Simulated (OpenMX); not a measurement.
# Ta (Im-3m) in OpenMX: a series of runs

Runs on Ta. Level: LDA. Tasks: band structure, single point, equation of state.

Program: OpenMX 3.8.5. These are calculated values, not measurements. Logs are shortened: lines on timing, memory, paths and dates and some standing lists are left out, and cuts for length are marked.

**Experimental background.**

From “Refinement of the equation of state of tantalum”, 2004, arxiv:cond-mat/0403080, for a bulk crystal of Ta: bulk modulus 194 GPa.

The results are compared with them further down.

### Step 1. The crystal as given

Symmetry: Im-3m, No. 229, cubic system. Conventional cell: a = 3.303 Å, b = 3.303 Å, c = 3.303 Å, α = 90.00°, β = 90.00°, γ = 90.00°. Around Ta (site symmetry m-3m) lie 8 Ta at 2.86 Å.

### Step 2. Band structure, LDA

Ta.dat reads:

```
System.CurrrentDirectory             ./
System.Name                          Ta
DATA.PATH                            ./DFT_DATA13
level.of.stdout                      1
level.of.fileout                     0
Species.Number                       1
<Definition.of.Atomic.Species
  Ta  Ta7.0-s3p2d2f1         Ta_CA13
Definition.of.Atomic.Species>

Atoms.Number                         1
Atoms.SpeciesAndCoordinates.Unit     FRAC
<Atoms.SpeciesAndCoordinates
    1  Ta    0.0000000000    0.0000000000    0.0000000000   6.500  6.500
Atoms.SpeciesAndCoordinates>

Atoms.UnitVectors.Unit               Ang
<Atoms.UnitVectors
    -1.6512800000    1.6512800000    1.6512800000
     1.6512800000   -1.6512800000    1.6512800000
     1.6512800000    1.6512800000   -1.6512800000
Atoms.UnitVectors>

scf.XcType                           LDA
scf.SpinPolarization                 off
scf.ElectronicTemperature            580.226
scf.energycutoff                     400.0
scf.maxIter                          100
scf.EigenvalueSolver                 band
scf.Kgrid                            11 11 11
scf.Mixing.Type                      rmm-diisk
scf.Init.Mixing.Weight               0.05
scf.Min.Mixing.Weight                0.001
scf.Max.Mixing.Weight                0.3
scf.Mixing.History                   25
scf.Mixing.StartPulay                8
scf.criterion                        1.0e-8
scf.stress.tensor                    on
MD.Type                              nomd
Band.dispersion                      on
Band.Nkpath                          6
<Band.kpath
   17   0.000000  0.000000  0.000000    0.500000 -0.500000  0.500000  G H
   12   0.500000 -0.500000  0.500000    0.000000  0.000000  0.500000  H N
   12   0.000000  0.000000  0.500000    0.000000  0.000000  0.000000  N G
   15   0.000000  0.000000  0.000000    0.250000  0.250000  0.250000  G P
   15   0.250000  0.250000  0.250000    0.500000 -0.500000  0.500000  P H
    9   0.250000  0.250000  0.250000    0.000000  0.000000  0.500000  P N
Band.kpath>
```

Potentials or basis: OpenMX 2013 LDA set, Ta7.0-s3p2d2f1, grid cutoff 400 Ry.

On the command line:

```bash
$ openmx Ta.dat -nt 1 > Ta.std
```

Ta.out:

```text
Required cutoff energy (Ryd) for 3D-grids = 400.0000
      Used cutoff energy (Ryd) for 3D-grids = 397.3257, 397.3257, 397.3257
  Num. of grids of a-, b-, and c-axes = 28, 28, 28

  Num.Grid1.    28
  Num.Grid2.    28
  Num.Grid3.    28

  Cell_Volume =    121.539840243511 (Bohr^3)
  GridVol     =      0.005536618087 (Bohr^3)
  Cell vectors (bohr) of the grid cell (gtv)
    gtv_a = -0.111445240372,  0.111445240372,  0.111445240372
    gtv_b =  0.111445240372, -0.111445240372,  0.111445240372
    gtv_c =  0.111445240372,  0.111445240372, -0.111445240372
    |gtv_a| =  0.193028818586
    |gtv_b| =  0.193028818586
    |gtv_c| =  0.193028818586

***********************************************************

***********************************************************
                  SCF history at MD= 1
***********************************************************

   SCF=   1  NormRD=  1.000000000000  Uele= -15.870948201960
   SCF=   2  NormRD=  0.379843540139  Uele= -15.886873683318
   SCF=   3  NormRD=  0.354622007051  Uele= -15.903060802810
   SCF=   4  NormRD=  0.235058175981  Uele= -15.979376718602
   SCF=   5  NormRD=  0.158022353441  Uele= -16.023836561665
   SCF=   6  NormRD=  0.107448885313  Uele= -16.049751773785
   SCF=   7  NormRD=  0.073688468137  Uele= -16.064880838034
   SCF=   8  NormRD=  0.050847697796  Uele= -16.073731796456
   SCF=   9  NormRD=  0.001813086659  Uele= -16.087124648075
   SCF=  10  NormRD=  0.000147900448  Uele= -16.086476569729
   SCF=  11  NormRD=  0.000003109203  Uele= -16.086473377289
   SCF=  12  NormRD=  0.000000242133  Uele= -16.086472567447
   SCF=  13  NormRD=  0.000000047353  Uele= -16.086472681481
   SCF=  14  NormRD=  0.000000000582  Uele= -16.086472709353
   SCF=  15  NormRD=  0.000000000177  Uele= -16.086472709573

***********************************************************
        Total energy (Hartree) at MD = 1
***********************************************************

  Uele.        -16.086472709573

  Ukin.         17.958899514149
  UH0.        -959.362653118936
  UH1.           0.004145249984
  Una.         -26.280512007984
  Unl.           2.932995864069
  Uxc0.         -9.390355151896
  Uxc1.         -9.390355151896
  Ucore.       914.728871845809
  Uhub.          0.000000000000
  Ucs.           0.000000000000
  Uzs.           0.000000000000
  Uzo.           0.000000000000
  Uef.           0.000000000000
  UvdW           0.000000000000
  Utot.        -68.798962956701

  Note:
[... 19 lines left out ...]
  (see also PRB 72, 045121(2005) for the energy contributions)

  Chemical potential (Hartree)      -0.252767326443

***********************************************************
           Eigenvalues (Hartree) of SCF KS-eq.
***********************************************************

   Chemical Potential (Hatree) =  -0.25276732644274
   Number of States            =  12.99999999999993
   Eigenvalues
              Up-spin           Down-spin

   kloop=0
   k1=  -0.45454 k2=  -0.45455 k3=  -0.45454

    1   -2.70034299710963  -2.70034299710963
    2   -1.51743591484980  -1.51743591484980
    3   -1.51743581026149  -1.51743581026149
    4   -1.51284971258593  -1.51284971258593
    5   -0.37743190863744  -0.37743190863744
    6   -0.37743181123669  -0.37743181123669
    7   -0.11810530359509  -0.11810530359509
    8   -0.03596495313461  -0.03596495313461
    9   -0.03596282660483  -0.03596282660483
   10    0.10299526125165   0.10299526125165
   11    0.10299794986809   0.10299794986809
   12    0.11338272289342   0.11338272289342
   13    0.56412056485412   0.56412056485412
   [... 13 higher levels ...]

   kloop=1
   k1=  -0.45454 k2=  -0.45455 k3=  -0.36363

    1   -2.70131707483464  -2.70131707483464
    2   -1.51977047269802  -1.51977047269802
    3   -1.51461776142521  -1.51461776142521
    4   -1.50619787221349  -1.50619787221349
    5   -0.35942271100037  -0.35942271100037
    6   -0.35045858042301  -0.35045858042301
    7   -0.20324868724900  -0.20324868724900
    8   -0.11004724189198  -0.11004724189198
    9   -0.02903118805856  -0.02903118805856
   10    0.09717074666986   0.09717074666986
   11    0.12557710663294   0.12557710663294
   12    0.19262084497262   0.19262084497262
   13    0.50290107345662   0.50290107345662
   [... 13 higher levels ...]

   [... 663 further k-points ...]

   kloop=665
   k1=   0.00000 k2=  -0.00000 k3=   0.00000

    1   -2.70736763186617  -2.70736763186617
    2   -1.48796783152430  -1.48796783152430
    3   -1.48796782548498  -1.48796782548498
    4   -1.48796780606757  -1.48796780606757
    5   -0.53865609798888  -0.53865609798888
    6   -0.22453352333333  -0.22453352333333
    7   -0.22453351073808  -0.22453351073808
    8   -0.22453345581230  -0.22453345581230
    9   -0.10216258293221  -0.10216258293221
   10   -0.10216256942723  -0.10216256942723
   11    0.26189091003991   0.26189091003991
   12    0.26189095093582   0.26189095093582
   13    0.26189095463110   0.26189095463110
   [... 13 higher levels ...]

***********************************************************
                   Mulliken populations
***********************************************************

  Total spin moment (muB)   0.000000000

                    Up spin      Down spin     Sum           Diff
      1   Ta      6.500000000  6.500000000  13.000000000   0.000000000

 Sum of MulP: up   =     6.50000 down          =     6.50000
              total=    13.00000 ideal(neutral)=    13.00000

  Decomposed Mulliken populations

    1   Ta          Up spin      Down spin     Sum           Diff
            multiple
  s           0    1.003044886  1.003044886   2.006089772   0.000000000
   sum over m      1.003044886  1.003044886   2.006089772   0.000000000
  s           1    0.381165545  0.381165545   0.762331090   0.000000000
   sum over m      0.381165545  0.381165545   0.762331090   0.000000000
  s           2   -0.008877030 -0.008877030  -0.017754060   0.000000000
   sum over m     -0.008877030 -0.008877030  -0.017754060   0.000000000
   sum over m+mul  1.375333401  1.375333401   2.750666803   0.000000000
  px          0    0.995020454  0.995020454   1.990040908   0.000000000
  py          0    0.995020454  0.995020454   1.990040907   0.000000000
  pz          0    0.995020454  0.995020454   1.990040909   0.000000000
   sum over m      2.985061362  2.985061362   5.970122724   0.000000000
  px          1    0.106304719  0.106304719   0.212609438   0.000000000
  py          1    0.106304676  0.106304676   0.212609352   0.000000000
  pz          1    0.106304685  0.106304685   0.212609371   0.000000000
   sum over m      0.318914080  0.318914080   0.637828161   0.000000000
   sum over m+mul  3.303975442  3.303975442   6.607950885   0.000000000
  d3z^2-r^2   0    0.320080594  0.320080594   0.640161188   0.000000000
  dx^2-y^2    0    0.320080557  0.320080557   0.640161113   0.000000000
  dxy         0    0.378424033  0.378424033   0.756848066   0.000000000
  dxz         0    0.378423940  0.378423940   0.756847880   0.000000000
  dyz         0    0.378423975  0.378423975   0.756847951   0.000000000
   sum over m      1.775433099  1.775433099   3.550866198   0.000000000
  d3z^2-r^2   1   -0.020137212 -0.020137212  -0.040274423   0.000000000
  dx^2-y^2    1   -0.020137310 -0.020137310  -0.040274620   0.000000000
  dxy         1   -0.014197524 -0.014197524  -0.028395047   0.000000000
  dxz         1   -0.014197540 -0.014197540  -0.028395080   0.000000000
  dyz         1   -0.014197544 -0.014197544  -0.028395087   0.000000000
   sum over m     -0.082867129 -0.082867129  -0.165734258   0.000000000
   sum over m+mul  1.692565970  1.692565970   3.385131940   0.000000000
  f5z^2-3r^2  0    0.010688947  0.010688947   0.021377894   0.000000000
  f5xz^2-xr^2 0    0.022280362  0.022280362   0.044560725   0.000000000
  f5yz^2-yr^2 0    0.022280370  0.022280370   0.044560739   0.000000000
  fzx^2-zy^2  0    0.029235214  0.029235214   0.058470427   0.000000000
  fxyz        0    0.008352717  0.008352717   0.016705433   0.000000000
  fx^3-3*xy^2 0    0.017643786  0.017643786   0.035287571   0.000000000
  f3yx^2-y^3  0    0.017643791  0.017643791   0.035287582   0.000000000
   sum over m      0.128125186  0.128125186   0.256250372   0.000000000
   sum over m+mul  0.128125186  0.128125186   0.256250372   0.000000000

***********************************************************
       xyz-coordinates (Ang) and forces (Hartree/Bohr)
***********************************************************

<coordinates.forces
  1
    1    Ta     0.00000   0.00000   0.00000  -0.000000000000 -0.000000000000  0.000000000000
coordinates.forces>

***********************************************************
       Fractional coordinates of the final structure
***********************************************************

     1     Ta     0.00000000000000   0.00000000000000   0.00000000000000
```

Wall time 72 s (1 thread of Arm Neoverse V2, shared host); peak memory 0.55 GiB.

What came out:

| Quantity | Value |
| --- | --- |
| Free energy | -1872.1234 eV |
| Pressure | -10.5 GPa |
| Band gap along the path | none (metal or under the smearing width) |

Levels at the corners of the path, in eV from the Fermi level:
```
point  band 2  band 3  band 4  band 5  band 6  band 7  band 8  band 9  band 10  band 11
    Γ  -33.61  -33.61  -33.61   -7.78    0.77    0.77    0.77    4.10     4.10    14.00
    H  -34.41  -34.41  -34.41   -3.74   -3.74    6.94    6.94    6.94     8.38     8.38
    N  -34.74  -33.98  -33.62   -4.31   -1.50    1.56    3.96    4.98     7.89    11.32
    Γ  -33.61  -33.61  -33.61   -7.78    0.77    0.77    0.77    4.10     4.10    14.00
    P  -34.17  -34.17  -34.17   -1.21   -1.21   -1.21    5.12    5.12     7.02    12.90
  H|P  -34.41  -34.41  -34.41   -3.74   -3.74    6.94    6.94    6.94     8.38     8.38
    N  -34.74  -33.98  -33.62   -4.31   -1.50    1.56    3.96    4.98     7.89    11.32
```

Caveat: spin-orbit coupling is left out, which moves the levels of the heavy elements; the basis of atomic orbitals isn't converged, which shifts pressures, moduli and gaps.

### Step 3. Single point, LDA, 18.01 Å³/atom

Ta.dat: that of step 2 with these lines changed.

```diff
@@ -37,13 +37,2 @@
 scf.criterion                        1.0e-8
-scf.stress.tensor                    on
 MD.Type                              nomd
-Band.dispersion                      on
-Band.Nkpath                          6
-<Band.kpath
-   17   0.000000  0.000000  0.000000    0.500000 -0.500000  0.500000  G H
-   12   0.500000 -0.500000  0.500000    0.000000  0.000000  0.500000  H N
-   12   0.000000  0.000000  0.500000    0.000000  0.000000  0.000000  N G
-   15   0.000000  0.000000  0.000000    0.250000  0.250000  0.250000  G P
-   15   0.250000  0.250000  0.250000    0.500000 -0.500000  0.500000  P H
-    9   0.250000  0.250000  0.250000    0.000000  0.000000  0.500000  P N
-Band.kpath>
```

Potentials or basis: OpenMX 2013 LDA set, Ta7.0-s3p2d2f1, fixed grid of 28 × 28 × 28 points.

On the command line:

```bash
$ openmx Ta.dat -nt 1 > Ta.std
```

It took 64 s on 1 thread of Arm Neoverse V2, shared host; peak memory 0.54 GiB.

The run converged. Its results:

- Free energy: -1872.1234 eV
- Band gap on the k mesh: none (metal or under the smearing width)

Caveat: the basis of atomic orbitals isn't converged, which shifts pressures, moduli and gaps.

### Step 4. Single point, LDA, 17.65 Å³/atom (volume scaled by 0.98)

Ta.dat: that of step 3 with these lines changed.

```diff
@@ -18,5 +18,5 @@
 <Atoms.UnitVectors
-    -1.6512800000    1.6512800000    1.6512800000
-     1.6512800000   -1.6512800000    1.6512800000
-     1.6512800000    1.6512800000   -1.6512800000
+    -1.6401972500    1.6401972500    1.6401972500
+     1.6401972500   -1.6401972500    1.6401972500
+     1.6401972500    1.6401972500   -1.6401972500
 Atoms.UnitVectors>
@@ -26,3 +26,2 @@
 scf.ElectronicTemperature            580.226
-scf.energycutoff                     400.0
 scf.maxIter                          100
@@ -38 +37,3 @@
 MD.Type                              nomd
+scf.Ngrid                            28 28 28
+scf.energycutoff                     400.0
```

On the command line:

```bash
$ openmx Ta.dat -nt 1 > Ta.std
```

It took 64 s on 1 thread of Arm Neoverse V2, shared host; peak memory 0.54 GiB.

Results (log left out):

* Free energy: -1872.1430 eV
* Band gap on the k mesh: none (metal or under the smearing width)

Caveat: the basis of atomic orbitals isn't converged, which shifts pressures, moduli and gaps.

### Step 5. Single point, LDA, 18.37 Å³/atom (volume scaled by 1.02)

Ta.dat: that of step 4 with these lines changed.

```diff
@@ -18,5 +18,5 @@
 <Atoms.UnitVectors
-    -1.6401972500    1.6401972500    1.6401972500
-     1.6401972500   -1.6401972500    1.6401972500
-     1.6401972500    1.6401972500   -1.6401972500
+    -1.6622159478    1.6622159478    1.6622159478
+     1.6622159478   -1.6622159478    1.6622159478
+     1.6622159478    1.6622159478   -1.6622159478
 Atoms.UnitVectors>
```

On the command line:

```bash
$ openmx Ta.dat -nt 1 > Ta.std
```

Wall time 53 s (1 thread of Arm Neoverse V2, shared host); peak memory 0.51 GiB.

Results (log left out):

* Free energy: -1872.0956 eV
* Band gap on the k mesh: none (metal or under the smearing width)

Caveat: the basis of atomic orbitals isn't converged, which shifts pressures, moduli and gaps.

### Step 6. Single point, LDA, 17.29 Å³/atom (volume scaled by 0.96)

Ta.dat: that of step 5 with these lines changed.

```diff
@@ -18,5 +18,5 @@
 <Atoms.UnitVectors
-    -1.6622159478    1.6622159478    1.6622159478
-     1.6622159478   -1.6622159478    1.6622159478
-     1.6622159478    1.6622159478   -1.6622159478
+    -1.6289626696    1.6289626696    1.6289626696
+     1.6289626696   -1.6289626696    1.6289626696
+     1.6289626696    1.6289626696   -1.6289626696
 Atoms.UnitVectors>
```

Potentials or basis: OpenMX 2013 LDA set, Ta7.0-s3p2d2f1, fixed grid of 28 × 28 × 28 points.

On the command line:

```bash
$ openmx Ta.dat -nt 1 > Ta.std
```

Run time: 65 s. Hardware: 1 thread of Arm Neoverse V2, shared host; peak memory 0.55 GiB.

Results (log left out):

* Free energy: -1872.1531 eV
* Band gap on the k mesh: none (metal or under the smearing width)

Caveat: the basis of atomic orbitals isn't converged, which shifts pressures, moduli and gaps.

### Step 7. Single point, LDA, 18.73 Å³/atom (volume scaled by 1.04)

Ta.dat: that of step 6 with these lines changed.

```diff
@@ -18,5 +18,5 @@
 <Atoms.UnitVectors
-    -1.6289626696    1.6289626696    1.6289626696
-     1.6289626696   -1.6289626696    1.6289626696
-     1.6289626696    1.6289626696   -1.6289626696
+    -1.6730098603    1.6730098603    1.6730098603
+     1.6730098603   -1.6730098603    1.6730098603
+     1.6730098603    1.6730098603   -1.6730098603
 Atoms.UnitVectors>
```

On the command line:

```bash
$ openmx Ta.dat -nt 1 > Ta.std
```

Wall time 52 s (1 thread of Arm Neoverse V2, shared host); peak memory 0.5 GiB.

The run converged. Its results:

```
Free energy            : -1872.0605 eV
Band gap on the k mesh : none (metal or under the smearing width)
```

Caveat: the basis of atomic orbitals isn't converged, which shifts pressures, moduli and gaps.

### Step 8. Single point, LDA, 16.93 Å³/atom (volume scaled by 0.94)

Ta.dat: that of step 7 with these lines changed.

```diff
@@ -18,5 +18,5 @@
 <Atoms.UnitVectors
-    -1.6730098603    1.6730098603    1.6730098603
-     1.6730098603   -1.6730098603    1.6730098603
-     1.6730098603    1.6730098603   -1.6730098603
+    -1.6175709496    1.6175709496    1.6175709496
+     1.6175709496   -1.6175709496    1.6175709496
+     1.6175709496    1.6175709496   -1.6175709496
 Atoms.UnitVectors>
```

On the command line:

```bash
$ openmx Ta.dat -nt 1 > Ta.std
```

Run time: 65 s. Hardware: 1 thread of Arm Neoverse V2, shared host; peak memory 0.56 GiB.

The run converged. Its results:

- Free energy: -1872.1529 eV
- Band gap on the k mesh: none (metal or under the smearing width)

Caveat: the basis of atomic orbitals isn't converged, which shifts pressures, moduli and gaps.

### Step 9. Single point, LDA, 19.09 Å³/atom (volume scaled by 1.06)

Ta.dat: that of step 8 with these lines changed.

```diff
@@ -18,5 +18,5 @@
 <Atoms.UnitVectors
-    -1.6175709496    1.6175709496    1.6175709496
-     1.6175709496   -1.6175709496    1.6175709496
-     1.6175709496    1.6175709496   -1.6175709496
+    -1.6836662614    1.6836662614    1.6836662614
+     1.6836662614   -1.6836662614    1.6836662614
+     1.6836662614    1.6836662614   -1.6836662614
 Atoms.UnitVectors>
```

Potentials or basis: OpenMX 2013 LDA set, Ta7.0-s3p2d2f1, fixed grid of 28 × 28 × 28 points.

On the command line:

```bash
$ openmx Ta.dat -nt 1 > Ta.std
```

Run time: 52 s. Hardware: 1 thread of Arm Neoverse V2, shared host; peak memory 0.5 GiB.

The run converged. Its results:

```
Free energy            : -1872.0187 eV
Band gap on the k mesh : none (metal or under the smearing width)
```

Caveat: the basis of atomic orbitals isn't converged, which shifts pressures, moduli and gaps.

### Step 10. Equation of state, LDA

This step only gathers the single runs of the series.

The run converged. Its results:

```yaml
Equilibrium_volume: 17.12 Å³/atom
Bulk_modulus: 233 GPa
Pressure_derivative_of_the_bulk_modulus: 4.4
```

Energy against volume, from the lowest point:
| volume (Å³/atom) | energy (meV/atom) |
| --- | --- |
| 16.930 | 0.17 |
| 17.290 | 0.00 |
| 17.650 | 10.11 |
| 18.010 | 29.63 |
| 18.371 | 57.48 |
| 18.731 | 92.57 |
| 19.091 | 134.39 |

Caveat: volumes in these bases differ from converged ones by about 1 %, for some elements by several; the basis of atomic orbitals isn't converged, which shifts pressures, moduli and gaps. LDA usually gives volumes a few per cent too small.

### Step 11. Against experiment

Step 10. Against the measured bulk modulus of Ta, 194 GPa (quoted in “Refinement of the equation of state of tantalum”, 2004, arxiv:cond-mat/0403080), the calculated 233 GPa is off by +19.9 %. The fit is for a static lattice scaled at fixed shape and fixed fractional positions.
